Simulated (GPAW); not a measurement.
Ag:

```xyz
1
Lattice="0.0000 2.0427 2.0427 2.0427 0.0000 2.0427 2.0427 2.0427 0.0000" Properties=species:S:1:pos:R:3 pbc="T T T"
Ag    0.0000    0.0000    0.0000
```

- Program: GPAW 26.7.0
- Task: relaxation of cell and atoms
- Functional: PBEsol
- Potentials or basis: PAW data sets generated in the run's folder for this functional
- Cutoff: 600 eV
- Basis: pw
- k mesh: 11 × 11 × 11
- Occupations: fermi-dirac, width 0.05 eV
- Spin: no spin polarisation

At the start: pressure -2.9 GPa; volume 17.05 Å³/atom.

**Question.** Where does the relaxation end?

**Answer.** Over 3 steps the energy falls by 4.1 meV/atom and the volume is 16.60 Å³/atom (-2.6 %); space group Fm-3m (No. 225, to 0.05 Å).

The path:
| step | energy change (eV) | largest force (eV/Å) | pressure (GPa) | volume (Å³) |
| --- | --- | --- | --- | --- |
| 1 | 0.0000 | 0.0000 | -2.87 | 17.05 |
| 2 | -0.0031 | 0.0000 | -1.46 | 16.83 |
| 3 | -0.0041 | 0.0000 | 0.08 | 16.60 |

Final structure:
```xyz
1
Lattice="0.0000 2.0249 2.0249 2.0249 0.0000 2.0249 2.0249 2.0249 0.0000" Properties=species:S:1:pos:R:3 pbc="T T T"
Ag    0.0000    0.0000    0.0000
```

Caveat: the real-space grid changes only in steps as the cell moves.

The PBEsol cell relaxation behind this needed 36 s of wall time on one thread of Arm Neoverse V2. The host was shared with other jobs, which can slow a run.
